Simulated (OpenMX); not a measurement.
## TiS2 under changes of volume

One of the cells (19.522 Å³/atom); the others are scaled copies at fixed shape and fractional positions:

```
Ti S
1.0
     3.43460    0.00000    0.00000
    -1.71730    2.97445    0.00000
     0.00000    0.00000    5.73272
Ti S
1 2
Direct
  0.00000 0.00000 0.00000
  0.66667 0.33333 0.75000
  0.33333 0.66667 0.25000
```

- Program: OpenMX 3.8.5
- Functional: PBE
- Potentials or basis: OpenMX 2013 PBE set, Ti7.0-s3p2d2, S7.0-s2p2d1f1, fixed grid of 36 × 36 × 70 points
- k mesh: 9 × 9 × 5
- Occupations: fermi-dirac, width 0.05 eV
- Spin: no spin polarisation

```csv
volume (Å³/atom),energy over the lowest point (meV/atom),largest force (eV/Å)
17.991,31.00,0.856
18.374,?,?
18.756,5.04,0.321
19.522,0.00,0.140
19.905,4.10,0.345
20.287,12.01,0.536
```

Problem. What does the run at 18.374 Å³/atom give?

Solution. Energy over the lowest point 15.12 meV/atom; largest force 0.578 eV/Å.

Worked out: A Birch-Murnaghan fit of order 3 (a polynomial in V^(-2/3)) to the other rows has its minimum at 19.34 Å³/atom with B0 = V·E''(V) = 94 GPa and B' = 4.2 at fixed shape and positions, which overstates the stiffness. It gives 15.11 meV/atom at 18.374 Å³/atom, against the run's 15.12.

Energies are extrapolated to zero smearing.

Caveats: the basis of atomic orbitals isn't converged, which shifts pressures, moduli and gaps; this functional lacks dispersion, which binds the layers, so the pressure and a relaxed spacing across them are unreliable (some runs).

Time and hardware: 6 timed runs behind this (PBE single point; inputs of 3 atoms) took 4.8 to 5.7 min of wall time each (median 5 min), on one thread of Intel Xeon Platinum 8259CL (Skylake/Cascade Lake). Launch command: `openmx TiS2.dat -nt 1 > TiS2.std`. The hosts were shared with other jobs.
